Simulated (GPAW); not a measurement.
AlP: dielectric tensor with PBE

**What was measured.**

A printed reference work, textbook reports, for a bulk crystal of AlP: high-frequency dielectric constant 7.56.

The system is AlP.

```
CELL_PARAMETERS angstrom
0.00000 2.70721 2.70721
2.70721 0.00000 2.70721
2.70721 2.70721 0.00000
ATOMIC_POSITIONS crystal
P 0.75000 0.75000 0.75000
Al 0.00000 0.00000 0.00000
```

```yaml
Program: GPAW 26.7.0
Task: dielectric tensor
Functional: PBE
Potentials_or_basis: GPAW PAW data sets (gpaw-data 1.2.1)
Cutoff: 450 eV
Basis: pw
k_mesh: 7 × 7 × 7
Occupations: fermi-dirac, width 0.001 eV
Spin: no spin polarisation
Response_ecut: 80 eV
Maxiter: 150
Response_k_mesh: 21 × 21 × 21
Response_bands: 24
Kernels: "[\"RPA\"]"
Coarser_k_mesh: 21 × 21 × 21
```

| Item | Value |
| --- | --- |
| Band gap on the k mesh | 1.66 eV, indirect (least direct gap 3.52 eV) |
| Electronic dielectric tensor (diagonal) | 7.44 |

Electronic dielectric tensor:
```
7.44 0.00 0.00
0.00 7.44 0.00
0.00 0.00 7.44
```

Wall time 110 s on 1 thread of Arm Neoverse V1, with other jobs on the host, peak memory 0.42 GiB.

The gap isn't set beside the measured one, since this odd mesh misses points on the zone boundary. A measured high-frequency dielectric constant of AlP is 7.56 (a printed reference work, textbook); the calculated 7.44 misses it by -1.5 %.

Caveat: the long-wavelength limit can be off by a per cent or two; an odd mesh through Γ misses points on the zone boundary, where band edges often lie.
